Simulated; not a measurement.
# TaCuN2: the effect of functional

TaCuN2:

```xyz
4
Lattice="1.5680 0.9053 5.8127 -1.5680 0.9053 5.8127 0.0000 -1.8106 5.8127" Properties=species:S:1:pos:R:3 pbc="T T T"
Ta    0.0000    0.0000    8.7190
Cu    0.0000    0.0000    0.0000
N     0.0000    0.0000   15.3629
N     0.0000    0.0000    2.0751
```

Alike in all runs:

* Program: an electronic-structure code
* Task: band structure
* Potentials or basis: all-electron LAPW, scalar-relativistic
* Basis error allowed: 0.002 eV/atom
* k mesh: 10 × 10 × 10
* Occupations: fermi-dirac, width 0.05 eV
* Spin: no spin polarisation

Question: One run gave: gap on the mesh 1.01 eV; pressure 24.1 GPa; largest force 6.55 eV/Å. Which functional did it use?
A. LDA
B. PBE
C. r2SCAN
D. PBEsol

Answer: B.

```tsv
functional	cutoff	gap on the mesh (eV)	pressure (GPa)	largest force (eV/Å)
PBE	415 eV (chosen from the basis error)	1.01	24.1	6.55
LDA	415 eV (chosen from the basis error)	0.92	12.3	6.28
PBEsol	414 eV (chosen from the basis error)	0.94	17.3	6.38
r2SCAN	415 eV (chosen from the basis error)	1.32	20.7	6.69
```

Caveats: spin-orbit coupling is left out, which moves the levels of the heavy elements; forces of over 1 eV/Å show positions far from the minimum, so gaps and moduli don't describe the material at rest.

A k mesh can miss the band edges.

Wall times with 4 atoms in the input: PBEsol band structure, 35 s; PBE band structure, 40 s; LDA band structure, 44 s; r2SCAN band structure, 45 s. They ran on 2 threads of Intel Xeon 6975P-C (Granite Rapids). This isn't a like-for-like benchmark. The hosts were shared with other jobs. The program was a development build.
